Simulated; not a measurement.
## Ni under changes of volume

One of the cells (10.597 Å³/atom); the others are scaled copies at fixed shape and fractional positions:

```
Ni
1.0
    -1.38372    1.38372    1.38372
     1.38372   -1.38372    1.38372
     1.38372    1.38372   -1.38372
Ni
1
Cartesian
  0.0000 0.0000 0.0000
```

This isn't the form of Ni at room conditions, which is fcc.

```yaml
Program: an electronic-structure code
Functional: LDA
Potentials_or_basis: all-electron LAPW, scalar-relativistic
Cutoff: 339 eV (chosen from the basis error)
Basis_error_allowed: 0.001 eV/atom
k_mesh: 13 × 13 × 13
Occupations: fermi-dirac, width 0.05 eV
Spin: collinear spin, ferromagnetic start
Starting_moments: "[1.0] μB"
```

```tsv
volume (Å³/atom)	energy over the lowest point (meV/atom)	pressure (GPa)	moment (μB per cell)
9.962	0.00	2.3	0.21
10.174	?	?	?
10.385	7.61	-6.4	0.51
10.597	18.63	-10.3	0.55
10.809	34.74	-13.9	0.57
11.021	55.40	-17.1	0.58
11.233	80.09	-20.0	0.59
```

Problem. What does the run at 10.174 Å³/atom give?

Solution. Energy over the lowest point 0.93 meV/atom; pressure -2.7 GPa; moment 0.29 μB per cell.

Worked out: A Birch-Murnaghan fit of order 3 (a polynomial in V^(-2/3)) to the other rows has its minimum at 10.02 Å³/atom with B0 = V·E''(V) = 188 GPa (rough, since the energies scatter). It gives 1.21 meV/atom at 10.174 Å³/atom, against the run's 0.93, and -dE/dV = -2.9 GPa, against -2.7. A parabola through the other rows of the moment, of slope 0.598 μB per Å³/atom there, gives 0.37 μB, against the run's 0.29.

Energies are extrapolated to zero smearing.

Run times: 6 timed runs behind this (LDA single point) took 5.6 to 7 s of wall time each (median 6.4 s), on 2 threads of Arm Neoverse V2. Launch command: `dft run input.yaml --threads 2 --pin off --max-ram 6144MiB --backend cpu --events-out ev --progress --plain --runs-dir out`. The hosts were shared with other jobs. The program was a development build.
